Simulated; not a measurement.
MgO2 (Pa-3) from a database structure, relaxed with r2SCAN: it is cubic, Pa-3 (No. 205); a = 4.834 Å in the conventional setting, 9.41 Å³ an atom. Mg is surrounded by 6 O at 2.08 Å; O is surrounded by 1 O at 1.49 Å and 3 Mg at 2.08 Å. The primitive cell holds 12 atoms in 112.96 Å³. Spin-unpolarised throughout; all numbers are computed.

Computed values: HSE06 (4×4×4) gives a least gap of 6.35 eV and a least direct gap of 6.49 eV. r2SCAN's ε∞ is 2.85. PBEsol's static dielectric constant, on its own cell and averaged over directions, is 6.6.

Task: At what wavelength does absorption set in by HSE06, excitons left aside?

Result: λ = 1239.84 eV nm/E: 195 nm for the least gap, where it needs phonons and is weak, and 191 nm for direct transitions. That lies in the ultraviolet, so by this gap the crystal is transparent to visible light.

Task: What refractive index and reflectivity at normal incidence follow, below the gap and above the phonons?

Result: n = √2.85 = 1.688; R = ((n − 1)/(n + 1))² = (0.688/2.688)² = 6.6 % a face.

Task: As a gate dielectric 2.5 nm thick, what equivalent oxide thickness and capacitance would it have, with 3.9 for amorphous SiO₂?

Result: EOT = t × 3.9/κ = 2.5 × 3.9/6.6 = 1.48 nm; C/A = ε₀κ/t = 8.854 × 6.6/2.5 = 23.4 fF/µm². This takes the ideal crystal's mean κ, without interface layers.

The meshes of the hybrids are coarse, so their gaps aren't converged to the digits shown.

For a response run the program warns that the ground state's bands aren't all converged, so ε∞ carries an extra error.

Time and hardware: 8 timed runs behind this needed 2.2 to 39 s of wall time each (median 8 s), on one NVIDIA H100 GPU, with 2 threads of AMD EPYC 7R13 (Zen 3). For example: r2SCAN single point, 2.2 s; PBEsol relaxation, 4.4 s; PBE relaxation, 13 s; HSE06 single point, 39 s. The times give a sense of scale, and aren't a controlled comparison. The hosts were shared, so the times are rough. The program was a development build.
